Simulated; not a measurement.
**Relaxing Cr₃WN₄**

The calculation used DFT PBE, scalar-relativistic, plane waves, PAW. Run with 420 eV cutoff, 8×8×8 k-mesh, Gaussian smearing of 0.10 eV, collinear spin.

What was changed: 1 of 4 Cr sites taken by W, cell and atoms relaxed.

With moments and this functional the run may sit in a state above the lowest one. Spin-orbit coupling is left out, which matters for the bands and energies of heavy elements.

Command:

```bash
dft run input.yaml --threads 1 --pin off --max-ram 2560MiB --backend cpu --events-out ev --progress --plain --runs-dir out
```

Input:

```yaml
crystal:
  lattice:
    - [4.1978559972, 0.0, 0.0]
    - [0.0, -4.1978559972, 0.0]
    - [0.0, 0.0, -4.1978559972]
  atoms:
    - { symbol: Cr, position: [0.0, 1.0, 1.0], spin: 2.34 }
    - { symbol: Cr, position: [0.5, 0.5, 1.0], spin: 2.34 }
    - { symbol: W, position: [0.5, 1.0, 0.5] }
    - { symbol: Cr, position: [0.0, 0.5, 0.5], spin: 2.34 }
    - { symbol: "N", position: [0.5, 0.0, 0.0] }
    - { symbol: "N", position: [0.0, 0.5, 0.0] }
    - { symbol: "N", position: [0.0, 0.0, 0.5] }
    - { symbol: "N", position: [0.5, 0.5, 0.5] }
basis:
  ecutwfc: 420
kpoints:
  mp_grid: { grid: [8, 8, 8] }
hamiltonian:
  xc: pbe
scf:
  occupations: { method: gaussian, width: 0.1 }
output:
  forces: true
  stress: true
  eigenvalues: true
  populations: true
  write_density: true
  write_potential: true
  elf: true
  volumetric_format: npy
magnetization:
  spin_polarized: true
relax:
  adjacent_minimum: "off"
  f_tol: 0.015
  max_steps: 60
  cell: { stress_tol: 0.15 }
```

F is the free energy. Steps run on the plane waves of an earlier cell, but the last one, and at times one on the way, on a freshly chosen basis, so a repeated geometry can differ a little in energy.

Steps:

```tsv
step	F − F(1) (eV)	largest force component (eV/Å)	V (Å³/atom)	P (GPa)
1	0.0000	0.000	9.247	1.52
2	-0.0007	0.000	9.283	0.42
3	-0.0004	0.000	9.297	0.00
4	-0.0018	0.000	9.297	0.03
```

Relaxed structure:

```cif
data_structure
_symmetry_space_group_name_H-M 'P 1'
_symmetry_Int_Tables_number 1
_cell_length_a 4.2055
_cell_length_b 4.2055
_cell_length_c 4.2055
_cell_angle_alpha 90.000
_cell_angle_beta 90.000
_cell_angle_gamma 90.000
_cell_volume 74.38
loop_
_atom_site_label
_atom_site_type_symbol
_atom_site_fract_x
_atom_site_fract_y
_atom_site_fract_z
_atom_site_occupancy
Cr1 Cr 0.00000 0.00000 0.00000 1
Cr2 Cr 0.50000 0.50000 0.00000 1
W1 W 0.50000 0.00000 0.50000 1
Cr3 Cr 0.00000 0.50000 0.50000 1
N1 N 0.50000 0.00000 0.00000 1
N2 N 0.00000 0.50000 0.00000 1
N3 N 0.00000 0.00000 0.50000 1
N4 N 0.50000 0.50000 0.50000 1
```

Symmetry: Pm-3m, No. 221, cubic system. The conventional cell has a = 4.205 Å, b = 4.205 Å, c = 4.205 Å, α = 90.00°, β = 90.00°, γ = 90.00°. Around Cr (site symmetry 4/mmm) lie 6 N at 2.10 Å. Around W (site symmetry m-3m) lie 6 N at 2.10 Å. N (site symmetry 4/mmm) has 4 Cr at 2.10 Å and 2 W at 2.10 Å as nearest neighbours. Around N (site symmetry m-3m) lie 6 Cr at 2.10 Å.

The run converged. The run took 99 s on 1 thread of Intel(R) Xeon(R) Platinum 8259CL CPU @ 2.50GHz (Skylake/Cascade Lake) (shared host), peak memory 0.59 GiB.